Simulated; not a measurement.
**MgS with an S vacancy: Gradients around a point defect**

Defect: an S vacancy, cell charge +2, 53 atoms; a supercell of MgS (rock salt type, Fm-3m) built from a structure deposited in the COD, with the ions relaxed around the defect (PBE).

```cif
data_Mg27S26
_symmetry_space_group_name_H-M 'Fm-3m'
_symmetry_Int_Tables_number 225
_cell_length_a 15.6099
_cell_length_b 15.6099
_cell_length_c 15.6099
_cell_angle_alpha 90.000
_cell_angle_beta 90.000
_cell_angle_gamma 90.000
loop_
_atom_site_label
_atom_site_type_symbol
_atom_site_symmetry_multiplicity
_atom_site_Wyckoff_symbol
_atom_site_fract_x
_atom_site_fract_y
_atom_site_fract_z
Mg1 Mg 32 f 0.3328 0.8328 0.8328
Mg2 Mg 24 e 0.5000 0.0000 0.8175
Mg6 Mg 48 h 0.8332 0.1668 0.0000
Mg27 Mg 4 a 0.0000 0.5000 0.5000
S28 S 48 i 0.6633 0.1633 0.0000
S31 S 32 f 0.8337 0.1663 0.1663
S41 S 24 e 0.0000 0.5000 0.3375
```

One atom of each set is listed; the run and its k-mesh use a cell of 53 atoms with edges of 11.04, 11.04, 11.04 Å.

The vacancy sits at fractional position (0.5000, 0.0000, 0.0000).

Level of theory: DFT, PBE, plane waves and PAW, scalar-relativistic, 420 eV cutoff, Γ-centred 2×2×2 k-points, Fermi–Dirac smearing 0.01 eV, cell charge +2.

V_zz is the principal component of the electric field gradient with the largest magnitude, η = (V_xx − V_yy)/V_zz and C_Q = eQV_zz/h.

Moments used: Q(25Mg) = 199.4 mb; Q(33S) = -69.40 mb.

(1) List the sites by distance from the defect with their parameters.

Results:

(1) The run is not spin-polarised.

```tsv
site	atoms alike	distance (Å)	V_zz (10²¹ V/m²)	η	C_Q (MHz)
Mg2	6	2.85	0.90	0.00	4.35
S28	12	3.60	1.89	0.85	-3.18
Mg1	8	4.52	-0.046	0.00	-0.224
S41	6	5.27	-0.50	0.00	0.845
Mg6	12	5.82	-0.33	0.07	-1.61
S31	8	6.37	-0.36	0.00	0.601
Mg27	1	7.80	0.00	–	0
```

In the pure host every site is cubic and has no gradient, so all of these come from the defect and its images; values under about 0.05 can also be noise of the relaxation.

The defect repeats with the cell of 53 atoms, so it feels its images. Mg6, S31 and Mg27 lie about as near to a second image as to the first, so V_zz and η there (zeros too) aren't those beside a lone defect. A uniform background compensates the cell's charge. Where η is near 1 the sign of V_zz means little.

Run time: the run behind this (53 atoms in its input) took 3.7 min of wall time on one thread of Arm Neoverse V1, with a peak memory of 1.9 GiB. Launch command: `dft run input.yaml --threads 1 --pin off --max-ram 3072MiB --backend cpu --events-out ev --progress --plain --runs-dir out`. The machine was shared with other jobs. The program was a development build.
